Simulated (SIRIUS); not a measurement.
**Th in SIRIUS: the effect of Hubbard term**

Crystal: Th.

```
Th
1.0
    -2.05500    2.05500    2.05500
     2.05500   -2.05500    2.05500
     2.05500    2.05500   -2.05500
Th
1
Direct
  0.00000 0.00000 0.00000
```

This isn't the form of Th at room conditions, which is fcc.

Alike in all runs:

```yaml
Program: SIRIUS 7.10.0
Task: single point
Functional: PBEsol
Potentials_or_basis: in-house norm-conserving actinide files, PBE (scalar relativistic)
Cutoff: 960 eV
Density_cutoff: 3840 eV
k_mesh: 9 × 9 × 9
Occupations: fermi-dirac, width 0.05 eV
Spin: no spin polarisation
Libxc_names: "[\"XC_GGA_X_PBE_SOL\", \"XC_GGA_C_PBE_SOL\"]"
Energy_tol: 1e-08 Ha
Density_tol: 1e-06
Mixer: anderson
Mixing_beta: 0.7
Max_scf: 100
Radial_cutoff_for_the_potentials'_integrals: 6.5 bohr
```

```tsv
Hubbard term	pressure (GPa)
none	?
Th f U = 2 eV	-3.7
Th f U = 4 eV	-1.6
Th f U = 6 eV	-0.1
Th f U = 8 eV	1.2
```

Problem. What does the run with Hubbard term none give?

Solution. Pressure -6.3 GPa.

Worked out: A parabola through the other rows of the pressure, of slope 1.31 GPa per eV there, extrapolates to -6.1 GPa, against the run's -6.3.

Caveats: the potentials were made for another functional, which shifts forces and pressure; U without spin polarisation on a metal has little footing (some runs); the U is typed as a test and isn't derived for this compound (some runs).

Runs at the PBE level aren't shown here.

Wall-clock times: PBEsol single point, 43 s; PBEsol+U single point (4 runs), 44 to 78 s each. They ran on one thread of Arm Neoverse V1. This isn't a like-for-like benchmark. The hosts were shared, so the times are rough.
